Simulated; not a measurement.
Calculated coordination and Br-79 quadrupole coupling for Cs₃CdBr₅

Cell: a Materials Project structure (computed, not necessarily an observed phase), taken as it stands.

Space group I4/mcm (No. 140); a = 9.6581, c = 15.9712 Å.

```csv
site,Wyckoff,site symmetry,x,y,z
Cs1,8h,m.2m,0.6571,0.1571,0.0000
Cs5,4a,422,0.0000,0.0000,0.7500
Cd,4b,-42m,0.5000,0.0000,0.2500
Br9,16l,..m,0.1509,0.6509,0.1505
Br17,4c,4/m..,0.0000,0.0000,0.0000
```

One atom of each set is listed; the run and its k-mesh use a cell of 18 atoms with edges of 10.51, 10.51, 10.51 Å.

The numbers come from a DFT calculation (PBE, plane waves and PAW, scalar-relativistic, 420 eV cutoff, Γ-centred 4×4×4 k-points, Fermi–Dirac smearing 0.02 eV).

Q(Br-79) = 308.7 mb.

(1) Rank these Br sites by |C_Q|, smallest first.
A. Br9: 1 Cd at 2.60 Å
B. Br17: 6 Cs at 3.64–3.99 Å

## Answers

(1) B (4.20 MHz, η = 0.00), A (173 MHz, η = 0.00).

An axis of threefold or higher order runs through Br17, so V_zz lies along it and η is zero. At Br9 V_zz points along its bond to Cd (within 1°). Like point charges on the first shell alone (each adding as 1/d³) would give the same order.

Without spin–orbit coupling (the program notes it for Cd and Cs) the gradients can shift by some per cent, and by up to a factor of two, as the program warns.

The run behind this (18 atoms in its input) took 94 s of wall time on 2 threads of Arm Neoverse N1, with a peak memory of 1.7 GiB. Command: `dft run input.yaml --threads 2 --pin off --max-ram 5120MiB --backend cpu --events-out ev --progress --plain --runs-dir out`. The host was shared, and the program was a development build.
